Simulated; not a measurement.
# NbB2 (P6/mmm): notebook, part 2 of 2

## (3) Relaxation of cell and atoms, BLYP

Contents of input.yaml:

```yaml
crystal:
  lattice:
    - [3.086, 0.0, 0.0]
    - [-1.543, 2.6725543961, 0.0]
    - [0.0, 0.0, 3.306]
  atoms:
    - { symbol: Nb, position: [0.0, 0.0, 0.0] }
    - { symbol: B, position: [0.6666666667, 0.3333333333, 0.5] }
    - { symbol: B, position: [0.3333333333, 0.6666666667, 0.5] }
hamiltonian:
  xc: blyp
  pseudopotentials: { kind: paw }
kpoints:
  mp_grid: { grid: [10, 10, 8] }
scf:
  occupations: { method: fermi_dirac, width: 0.05 }
output:
  forces: true
  stress: true
  write_density: true
  write_potential: true
  elf: true
  volumetric_format: npy
relax:
  f_tol: 0.01
  max_steps: 40
  cell: { stress_tol: 0.05 }
```

Potentials or basis: built-in PAW.

Command:

```sh
$ dft run input.yaml --threads 2 --pin off --max-ram 5632MiB --backend cpu --events-out ev --progress --plain --runs-dir out
```

What it wrote:

```text
Warning: RAYON_NUM_THREADS=2 ignored (pool sized by the plan → 2); use --threads N
Engine: dft, x86_64-unknown-linux-gnu
Pseudopotentials: kind: paw
Pseudopotential: Nb, paw, valence charge 13, recommended cutoff 420 eV (normal), Nb.paw
Pseudopotential: B, paw, valence charge 3, recommended cutoff 420 eV (normal), B.paw
Functional definition: BLYP
  parameter beta = 0.0042
  parameter a = 0.04918
  parameter b = 0.132
  parameter c = 0.2533
  parameter d = 0.349
  exchange = b88_x(beta = beta)
  correlation = lyp_c(a = a, b = b, c = c, d = d)
Crystal: 3 atoms, lattice volume = 27.266 Å³
Basis set: ecut = 420 eV, 551 PW (Γ), exchange–correlation on 48×48×48 points (8 copies of the dense FFT grid, shifted against one another)
Bands: 14, of which v1, the nominal top of the filled ones, is band 10 counted from 1 (9 counted from 0)
Symmetry: 24 space group operations
Space group: P6/mmm (ITA 191), of the structure as read, at distance tolerance 3.0e-5 Å
k-points: 70 of 800
Non-local potential: Nb, projectors of the file, l = 0: 3, l = 1: 2, l = 2: 2, l = 3: 1
Non-local potential: B, projectors of the file, l = 0: 2, l = 1: 2, l = 2: 1
PAW form: soft (Blöchl's): semilocal exchange-correlation on the pseudo side does not see the compensation charge
PAW frozen core: Nb, regenerated for the run's functional, and the local potential with it (the file was generated under x = pbe(κ = 0.804, μ = 0.2195149727645171), c = pbe(β = 0.06672455060314922))
PAW frozen core: B, regenerated for the run's functional, and the local potential with it (the file was generated under x = pbe(κ = 0.804, μ = 0.2195149727645171), c = pbe(β = 0.06672455060314922))
PAW one-centre angular grid: Nb, 590 points (default); XC on 64 Gauss nodes
PAW one-centre angular grid: B, 110 points (default); XC on 64 Gauss nodes
Initial density: superposition of atomic densities (neutral atoms: chi_scale 0, normalization atom), corrected by the library's trained network
Initial wavefunctions: pseudopotential atomic-orbital guess
Functional: x = b88, c = lyp
SCF iter   1: F=—  HF=-4879.344816 eV  |F-HF|=—  |Δ(HF+E_count)|=         —  Δρ=1.24e-2  dr2=4.78e-2  ethr=1.77e-3  ⟨swp⟩=5.8  Hψ=5282  notcnv=0
preconditioner: auto → none  [metal: Δε(μ)=0.028 eV  Ē_g=9.354 eV  σ=0.050 eV  W_gap=0.14  n_scr=8 (ndim 8)  ℏωp=23.6 eV  f_vac=0.000  D(μ)=1.18/eV (n_scr^D=8)  sad-step TF]
SCF iter   2: F=—  HF=-4879.335444 eV  |F-HF|=—  |Δ(HF+E_count)|=   9.37e-3  Δρ=8.00e-3  dr2=2.25e-2  ethr=2.51e-4  ⟨swp⟩=2.0  Hψ=1812  notcnv=0  defer=11
SCF iter   3: F=—  HF=-4879.328718 eV  |F-HF|=—  |Δ(HF+E_count)|=   6.73e-3  Δρ=5.18e-4  dr2=3.81e-5  ethr=1.18e-4  ⟨swp⟩=2.1  Hψ=1630  notcnv=0  defer=11
SCF iter   4: F=—  HF=-4879.328725 eV  |F-HF|=—  |Δ(HF+E_count)|=   6.93e-6  Δρ=1.52e-4  dr2=5.89e-6  ethr=2.00e-7  ⟨swp⟩=2.0  Hψ=1608  notcnv=0  defer=11
SCF iter   5: F=—  HF=-4879.328726 eV  |F-HF|=—  |Δ(HF+E_count)|=   1.23e-6  Δρ=2.45e-5  dr2=1.03e-7  ethr=3.10e-8  ⟨swp⟩=2.3  Hψ=1424  notcnv=0  defer=11
SCF iter   6: F=-4879.328726 eV  HF=-4879.328726 eV  |F-HF|=3.11e-9  |Δ(HF+E_count)|=   5.92e-8  Δρ=5.86e-6  dr2=3.70e-9  ethr=5.26e-10  ⟨swp⟩=7.1  Hψ=4937  notcnv=0
SCF 1 converged in 6 iterations: F = -4879.328726 eV  dr2 = 3.70e-9
relax step   1: F+E_penalty+E_count = -4879.32872637 eV  Δ(F+E_penalty+E_count) = +0.000e0 eV  max|allowed force component| = 2.220e-16 eV/Å  Δτ_max = 0.0000 Å  P = +15.120 GPa  Ω = 27.266 Å³  (6 SCF iters, dr2 threshold 1.00e-7 eV, accepted)
Crystal: 3 atoms, lattice volume = 28.992 Å³
Basis set: ecut = 420 eV, 563 PW (Γ), exchange–correlation on 48×48×48 points (8 copies of the dense FFT grid, shifted against one another)
Initial density: handed on by an earlier stage of this run
Initial wavefunctions: those handed on with the density
iter 1 solved again at ethr=4.92e-4 eV; its pass at ethr=3.10e-3 eV (dr2=9.35e-2 eV) is discarded
[... 66 lines left out ...]
eigensolver tolerance schedule: the retry pair's looser diagonalisation over-reported the residual by 35957.86 of it (diagonalisation noise at 0.82 of the residual, at the tolerance the schedule requests for it); recorded, not acted on — ethr = c·dr2/N_el stays at c = 1.0e-1
preconditioner: auto → none  [metal: Δε(μ)=0.022 eV  Ē_g=8.890 eV  σ=0.050 eV  W_gap=0.11  n_scr=8 (ndim 8)  ℏωp=23.0 eV  f_vac=0.000  D(μ)=1.23/eV (n_scr^D=8)]
SCF iter   2: F=—  HF=-4879.403621 eV  |F-HF|=—  |Δ(HF+E_count)|=   1.32e-5  Δρ=1.23e-6  dr2=9.61e-11  ethr=1.08e-12  ⟨swp⟩=3.1  Hψ=2164  notcnv=0
iter 3 did not close the SCF: its close was put off for the readings that it lacked (scf_convergence_deferred on its scf_iter line)
SCF iter   3: F=-4879.403621 eV  HF=-4879.403621 eV  |F-HF|=9.91e-11  |Δ(HF+E_count)|=  4.84e-10  Δρ=4.96e-7  dr2=7.43e-12  ethr=1.00e-12  ⟨swp⟩=2.0  Hψ=1355  notcnv=0
iter 4 did not close the SCF: its close was put off for the readings that it lacked (scf_convergence_deferred on its scf_iter line)
SCF iter   4: F=-4879.403621 eV  HF=-4879.403621 eV  |F-HF|=3.64e-12  |Δ(HF+E_count)|=  1.06e-10  Δρ=9.95e-8  dr2=4.22e-12  ethr=1.00e-12  ⟨swp⟩=1.2  Hψ=1065  notcnv=0
iter 5 did not close the SCF: its close was put off for the readings that it lacked (scf_convergence_deferred on its scf_iter line)
SCF iter   5: F=-4879.403621 eV  HF=-4879.403621 eV  |F-HF|=9.09e-13  |Δ(HF+E_count)|=    0.00e0  Δρ=4.69e-8  dr2=9.11e-13  ethr=1.00e-12  ⟨swp⟩=1.0  Hψ=980  notcnv=0
iter 6 did not close the SCF: its close was put off for the readings that it lacked (scf_convergence_deferred on its scf_iter line)
SCF iter   6: F=-4879.403621 eV  HF=-4879.403621 eV  |F-HF|=9.09e-13  |Δ(HF+E_count)|=  9.09e-13  Δρ=2.06e-8  dr2=1.68e-13  ethr=1.00e-12  ⟨swp⟩=1.0  Hψ=980  notcnv=0
SCF iter   7: F=-4879.403621 eV  HF=-4879.403621 eV  |F-HF|=0.00e0  |Δ(HF+E_count)|=  9.09e-13  Δρ=8.67e-9  dr2=2.91e-14  ethr=1.00e-12  ⟨swp⟩=2.8  Hψ=3034  notcnv=0
SCF 7 converged in 7 iterations: F = -4879.403621 eV  dr2 = 2.91e-14
relax step   7: F+E_penalty+E_count = -4879.40362139 eV  Δ(F+E_penalty+E_count) = -3.354e-5 eV  max|allowed force component| = 1.604e-16 eV/Å  Δτ_max = 0.0000 Å  P = +0.011 GPa  Ω = 28.774 Å³  stress off target by 1.42e-2 GPa  SCF on the basis re-selected at this cell (its energy is not comparable with the rows above)  (7 SCF iters)
basis re-selected at this cell: Δ(F+E_penalty+E_count) = -3.354e-5 eV, ΔP = +0.000 GPa vs the last step (what re-selecting the basis moved, of the pressure what is left beyond the Pulay correction that the steps carried, after the strain that the cell walked since its last selection, with what the two solves' SCF thresholds leave and, on support functions, any second-order correction that the steps lacked; it is no measure of the basis error at this ecutwfc). This SCF's stress stands 1.42e-2 GPa from its target on what of the cell is left free (relax.cell.stress_tol is 5.00e-2 GPa) and its largest allowed force component is 1.60e-16 eV/Å (relax.f_tol is 1.00e-2 eV/Å): within both
SCF converged after 7 iterations
Free energy (F): -4879.403621 eV
Harris-Foulkes:  -4879.403621 eV  (|F-HF|=0.00e0)
Internal energy: -4879.393719 eV  (E = F + TS)
E sigma→0 (E₀):  -4879.398670 eV
Entropy (-TS):   -0.009903 eV (-3.301 meV/atom)
Fermi energy:    18.075444 eV
--- Per-component energies (eV) ---
  E_band       = -23.951457
  E_kinetic    = 496.142870
  E_local      = -736.951624  (includes V_loc(G=0)·N_el)
  E_nonlocal   = 142.441513
  E_hartree    = 235.934579
  E_xc         = -236.144039
  E_vxc        = -284.564409  (∫ρ·V_xc dr)
  E_paw        = -3249.474350  (= ΣΔE_a)
  E_vpaw       = -112.888964  (= ΣTr[D̂ρ^β])
  E_aug_tail   = 0.000002  (compensation charges beyond the density's cutoff)
  E_ewald      = -1531.431001
  E_core_change = 0.088332  (= ΣΔE_core)
  E_smearing   = -0.009903  (= −TS)
  E_closure    = 0.000000  (closes the sum)
  Σ components = -4879.403621   (vs F -4879.403621, Δ=0.00e0)
--- Forces (eV/Å), atoms counted from 1 ---
  atom   1  Nb     0.00000000    -0.00000000     0.00000000
  atom   2  B      0.00000000     0.00000000     0.00000000
  atom   3  B      0.00000000    -0.00000000    -0.00000000
  max |Σ_I F_I| component: 1.11e-16 eV/Å
--- Stress (GPa, compression-positive) ---
        0.014157       0.000000       0.000000
       -0.000000       0.014157      -0.000000
        0.000000      -0.000000       0.003219
  P = ⅓ Tr σ = 0.0105 GPa (0.105 kbar)
--- Band table (eV; the first three rows and the last of 70) ---
  k-point 0: bands = ["-37.8047", "-13.9823", "-13.5253", "-13.5253", "4.2355", "14.1683", "14.2053", "14.2053", "14.8397", "19.2847", "19.2847", "20.7593", "20.7593", "22.6767"]
  k-point 1: bands = ["-37.8026", "-14.0197", "-13.5225", "-13.5225", "4.4525", "13.1470", "14.3641", "14.3641", "15.7269", "18.6482", "18.6482", "20.3186", "20.3186", "22.7726"]
  k-point 2: bands = ["-37.7976", "-14.1086", "-13.5158", "-13.5158", "5.0430", "11.7717", "14.8335", "14.8335", "16.8224", "17.6809", "17.6809", "19.2500", "19.2500", "22.7513"]
  k-point 69: bands = ["-37.7017", "-14.0623", "-14.0163", "-13.8918", "7.8854", "8.8474", "12.1113", "14.0295", "14.1208", "19.9303", "21.9474", "22.1748", "22.3704", "23.4344"]
--- Relaxed structure (5 steps of the walk, 5 accepted, 2 SCFs on fresh bases) ---
  F+E_penalty+E_count = -4879.40362139 eV   max|allowed force component| = 1.604e-16 eV/Å   (the final SCF, on the basis selected at the relaxed cell)
  cell:  # Å, volume = 28.7735 Å³
    - [3.1128859357689866, 5.46325497906625e-33, 9.379684753216152e-34]
    - [-1.5564429678844933, 2.695838299459237, 2.267012071398169e-18]
    - [4.407175272880565e-34, 2.804336525014802e-18, 3.4287526812217135]
  atoms:
    - { symbol: Nb, position: [2.472490003571112e-35, -3.2028117572633943e-35, 4.636507688359277e-69] }
    - { symbol: B, position: [0.6666666666666667, 0.33333333333333337, 0.5] }
    - { symbol: B, position: [0.33333333333333337, 0.6666666666666667, 0.5] }
```

rho_z.tsv:

```text
# z_ang	rho[e/angstrom^3]
# format = dft-planar-average/11
# lattice	3.112885936	0.000000000	0.000000000
# lattice	-1.556442968	2.695838299	0.000000000
# lattice	0.000000000	0.000000000	3.428752681
# sites	3
# site	41	0.000000000	-0.000000000	-0.000000000
# site	5	1.556442968	0.898612766	1.714376341
# site	5	0.000000000	1.797225533	1.714376341
0.000000	1.189821e0
0.142865	1.158920e0
0.285729	1.055275e0
0.428594	8.783885e-1
0.571459	6.749263e-1
0.714323	5.120908e-1
[... 16 lines left out ...]
3.143023	1.055275e0
3.285888	1.158920e0
```

v_z.tsv:

```text
# z_ang	v_es[eV]	v_tot[eV]
# format = dft-planar-average/11
# xc	blyp
# density_cutoff_ev	1680
# datasets	Nb=:simpson_from_first_knot:soft:shift=-117014	B=:simpson_from_first_knot:soft:shift=-310670
# lattice	3.112885936	0.000000000	0.000000000
# lattice	-1.556442968	2.695838299	0.000000000
# lattice	0.000000000	0.000000000	3.428752681
# sites	3
# site	41	0.000000000	-0.000000000	-0.000000000
# site	5	1.556442968	0.898612766	1.714376341
# site	5	0.000000000	1.797225533	1.714376341
0.000000	-3.510222e0	-1.703802e1
0.142865	-2.757653e0	-1.618261e1
0.285729	-6.385730e-1	-1.372033e1
0.428594	2.449042e0	-1.008478e1
0.571459	5.942527e0	-5.982029e0
0.714323	9.127101e0	-2.307624e0
[... 16 lines left out ...]
3.143023	-6.385730e-1	-1.372033e1
3.285888	-2.757653e0	-1.618261e1
```

Wall time 2.4 s (2 threads of AMD EPYC 9R45 (Zen 5), shared host); peak memory 0.4 GiB.

Results:

| Property | Result |
| --- | --- |
| Free energy | -4879.4036 eV |
| Relaxed volume | 9.59 Å³/atom |
| Relaxed cell | a = 3.113 Å, b = 3.113 Å, c = 3.429 Å, α = 90.00°, β = 90.00°, γ = 120.00° |
| Space group after relaxing (to 0.05 Å) | P6/mmm (No. 191) |
| Energy gained by relaxing | 25.0 meV/atom |
| Ionic steps | 7 |
| Pressure after relaxing | 0.0 GPa |
| Band gap on the k mesh | none (metal or under the smearing width) |

The path:
| step | energy change (eV) | largest force (eV/Å) | volume (Å³) |
| --- | --- | --- | --- |
| 1 | 0.0000 | 0.0000 | 27.27 |
| 2 | -0.0699 | 0.0000 | 28.99 |
| 3 | -0.0719 | 0.0000 | 28.78 |
| 4 | -0.0720 | 0.0000 | 28.76 |
| 5 | -0.0749 | 0.0000 | 28.76 |
| 6 | -0.0749 | 0.0000 | 28.77 |
| 7 | -0.0749 | 0.0000 | 28.77 |

Final structure:
```
Nb B
1.0
     3.11289    0.00000    0.00000
    -1.55644    2.69584    0.00000
     0.00000    0.00000    3.42875
Nb B
1 2
Direct
  0.00000 0.00000 0.00000
  0.66667 0.33333 0.50000
  0.33333 0.66667 0.50000
```

Levels at points of the mesh, in eV from the Fermi level:
```csv
k point,band 7,band 8,band 9,band 10,band 11,band 12
"(0.00, 0.00, 0.00)",-3.87,-3.87,-3.24,1.21,1.21,2.68
"(0.00, 0.00, -0.50)",-1.77,-1.77,-1.30,-1.30,-1.01,-1.01
"(0.00, -0.50, 0.00)",-5.05,-4.00,-4.00,0.33,1.68,2.57
"(0.00, -0.50, -0.50)",-5.77,-5.36,-3.14,1.73,2.84,3.76
```

Caveat: the plane-wave basis is chosen anew once the cell has moved, so the energies of steps on either side of that aren't comparable; the PAW data sets come from PBE, with cores solved anew for the run's functional, which leaves a small shift of forces and pressure.

## (4) Single point, PBE

input.yaml, as its differences from that of step 3:

```diff
@@ -10,3 +10,3 @@
 hamiltonian:
-  xc: blyp
+  xc: pbe
   pseudopotentials: { kind: paw }
@@ -15,3 +15,3 @@
 scf:
-  occupations: { method: fermi_dirac, width: 0.05 }
+  occupations: { method: gaussian, width: 0.012 }
 output:
@@ -19,2 +19,3 @@
   stress: true
+  eigenvalues: true
   write_density: true
@@ -23,5 +24 @@
   volumetric_format: npy
-relax:
-  f_tol: 0.01
-  max_steps: 40
-  cell: { stress_tol: 0.05 }
```

Command:

```sh
$ dft run input.yaml --threads 2 --pin off --max-ram 5632MiB --backend cpu --events-out ev --progress --plain --runs-dir out
```

Run time: 0.45 s. Hardware: 2 threads of AMD EPYC 9R45 (Zen 5), shared host; peak memory 0.38 GiB.

Results (log left out):

```yaml
Free_energy: -4866.2907 eV
Pressure: 6.3 GPa
Band_gap_on_the_k_mesh: none (metal or under the smearing width)
```

Stress tensor (GPa, compression positive):
```
6.73 0.00 0.00
0.00 6.73 0.00
0.00 0.00 5.51
```

Levels at points of the mesh, in eV from the Fermi level:
| k point | band 6 | band 7 | band 8 | band 9 | band 10 | band 11 | band 12 | band 13 |
| --- | --- | --- | --- | --- | --- | --- | --- | --- |
| (0.00, 0.00, 0.00) | -4.29 | -4.29 | -4.28 | -3.13 | 1.33 | 1.33 | 3.21 | 3.21 |
| (0.00, 0.00, -0.50) | -8.58 | -1.92 | -1.92 | -1.71 | -1.71 | -1.13 | -1.13 | 0.68 |
| (0.00, -0.50, 0.00) | -9.79 | -5.22 | -4.45 | -4.21 | 0.39 | 1.79 | 2.67 | 3.28 |
| (0.00, -0.50, -0.50) | -8.16 | -6.25 | -5.81 | -3.35 | 2.22 | 3.05 | 3.66 | 5.15 |

## (5) Single point, PBE

input.yaml, as its differences from that of step 4:

```diff
@@ -15,3 +15,3 @@
 scf:
-  occupations: { method: gaussian, width: 0.012 }
+  occupations: { method: gaussian, width: 0.013 }
 output:
@@ -20,5 +20 @@
   eigenvalues: true
-  write_density: true
-  write_potential: true
-  elf: true
-  volumetric_format: npy
```

Potentials or basis: built-in PAW.

Command:

```sh
$ dft run input.yaml --threads 2 --pin off --max-ram 5632MiB --backend cpu --events-out ev --progress --plain --runs-dir out
```

What it wrote:

```text
Warning: RAYON_NUM_THREADS=2 ignored (pool sized by the plan → 2); use --threads N
Engine: dft, x86_64-unknown-linux-gnu
Pseudopotentials: kind: paw
Pseudopotential: Nb, paw, valence charge 13, recommended cutoff 420 eV (normal), Nb.paw
Pseudopotential: B, paw, valence charge 3, recommended cutoff 420 eV (normal), B.paw
Functional definition: PBE
  parameter kappa = 0.804
  parameter beta = 0.06672455060314922
  exchange = pbe_x(kappa = kappa, mu = beta*pi^2/3)
  correlation = pbe_c(beta = beta)
Crystal: 3 atoms, lattice volume = 27.266 Å³
Basis set: ecut = 420 eV, 551 PW (Γ), exchange–correlation on 48×48×48 points (8 copies of the dense FFT grid, shifted against one another)
Bands: 14, of which v1, the nominal top of the filled ones, is band 10 counted from 1 (9 counted from 0)
Symmetry: 24 space group operations
Space group: P6/mmm (ITA 191), of the structure as read, at distance tolerance 3.0e-5 Å
k-points: 70 of 800
[... 29 lines left out ...]
  E_local      = -698.509345  (includes V_loc(G=0)·N_el)
  E_nonlocal   = 140.602043
  E_hartree    = 225.433118
  E_xc         = -243.206517
  E_vxc        = -293.860837  (∫ρ·V_xc dr)
  E_paw        = -3230.394480  (= ΣΔE_a)
  E_vpaw       = -112.486294  (= ΣTr[D̂ρ^β])
  E_aug_tail   = 0.000005  (compensation charges beyond the density's cutoff)
  E_ewald      = -1559.406015
  E_smearing   = -0.000405  (= −TS)
  E_closure    = -0.000000  (closes the sum)
  Σ components = -4866.290718   (vs F -4866.290718, Δ=0.00e0)
--- Forces (eV/Å), atoms counted from 1 ---
  atom   1  Nb     0.00000000     0.00000000     0.00000000
  atom   2  B      0.00000000     0.00000000     0.00000000
  atom   3  B      0.00000000    -0.00000000    -0.00000000
  max |Σ_I F_I| component: 1.11e-16 eV/Å
--- Stress (GPa, compression-positive) ---
        6.729167      -0.000000      -0.000000
       -0.000000       6.729167      -0.000000
       -0.000000      -0.000000       5.512528
  P = ⅓ Tr σ = 6.3236 GPa (63.236 kbar)
--- Band table (eV; the first three rows and the last of 70) ---
  k-point 0: bands = ["-36.9944", "-13.1913", "-12.7228", "-12.7228", "4.3840", "14.4057", "14.4057", "14.4199", "15.5719", "20.0298", "20.0298", "21.9100", "21.9100", "23.0949"]
  k-point 1: bands = ["-36.9910", "-13.2480", "-12.7184", "-12.7184", "4.6368", "13.5263", "14.5821", "14.5821", "16.3528", "19.1957", "19.1957", "21.3714", "21.3714", "23.1587"]
  k-point 2: bands = ["-36.9825", "-13.3822", "-12.7076", "-12.7076", "5.3246", "12.1211", "15.1048", "15.1048", "17.5600", "18.0350", "18.0350", "20.1010", "20.1010", "23.1144"]
  k-point 69: bands = ["-36.8673", "-13.3594", "-13.2751", "-13.1325", "8.0747", "9.0344", "12.5562", "14.2951", "14.4268", "20.9735", "23.0762", "23.1839", "23.7161", "24.5873"]
```

Run time: 0.36 s. Hardware: 2 threads of AMD EPYC 9R45 (Zen 5), shared host; peak memory 0.37 GiB.

Results:

| Quantity | Value |
| --- | --- |
| Free energy | -4866.2907 eV |
| Pressure | 6.3 GPa |
| Band gap on the k mesh | none (metal or under the smearing width) |

## (6) Single point, PBE

input.yaml, as its differences from that of step 5:

```diff
@@ -15,3 +15,3 @@
 scf:
-  occupations: { method: gaussian, width: 0.013 }
+  occupations: { method: gaussian, width: 0.014 }
 output:
```

Potentials or basis: built-in PAW.

Command:

```sh
$ dft run input.yaml --threads 2 --pin off --max-ram 5632MiB --backend cpu --events-out ev --progress --plain --runs-dir out
```

It took 0.36 s on 2 threads of AMD EPYC 9R45 (Zen 5), shared host; peak memory 0.37 GiB.

It converged, with:

```
Free energy            : -4866.2908 eV
Pressure               : 6.3 GPa
Band gap on the k mesh : none (metal or under the smearing width)
```

Stress tensor (GPa, compression positive):
```
6.73 0.00 0.00
0.00 6.73 0.00
0.00 0.00 5.52
```

Levels at points of the mesh, in eV from the Fermi level:
| k point | band 6 | band 7 | band 8 | band 9 | band 10 | band 11 | band 12 | band 13 |
| --- | --- | --- | --- | --- | --- | --- | --- | --- |
| (0.00, 0.00, 0.00) | -4.29 | -4.29 | -4.28 | -3.13 | 1.33 | 1.33 | 3.21 | 3.21 |
| (0.00, 0.00, -0.50) | -8.58 | -1.92 | -1.92 | -1.71 | -1.71 | -1.13 | -1.13 | 0.68 |
| (0.00, -0.50, 0.00) | -9.79 | -5.22 | -4.45 | -4.21 | 0.39 | 1.79 | 2.67 | 3.28 |
| (0.00, -0.50, -0.50) | -8.16 | -6.25 | -5.81 | -3.35 | 2.22 | 3.05 | 3.66 | 5.15 |

## (7) Summary

```csv
task,level,cell,smearing,gap on the mesh (eV),pressure (GPa),relaxed volume (Å³/atom)
relaxation of cell and atoms,revPBE,relaxed,fermi-dirac 0.05 eV,-,0.0,9.38
relaxation of cell and atoms,BLYP,relaxed,fermi-dirac 0.05 eV,none,0.0,9.59
single point,PBE,as given,gaussian 0.012 eV,none,6.3,-
single point,PBE,as given,gaussian 0.013 eV,none,6.3,-
single point,PBE,as given,gaussian 0.014 eV,none,6.3,-
```

Alike in all rows: potentials or basis built-in PAW; no spin polarisation; k mesh 10 × 10 × 8; cutoff (eV) 420.

Every run on the cell as given and a fine mesh finds a metal.

Caveats: the plane-wave basis is chosen anew once the cell has moved, so the energies of steps on either side of that aren't comparable (some runs); the PAW data sets come from PBE, with cores solved anew for the run's functional, which leaves a small shift of forces and pressure (some runs).

Total energies depend on the potentials used, so only differences within one code and one set of settings carry meaning.
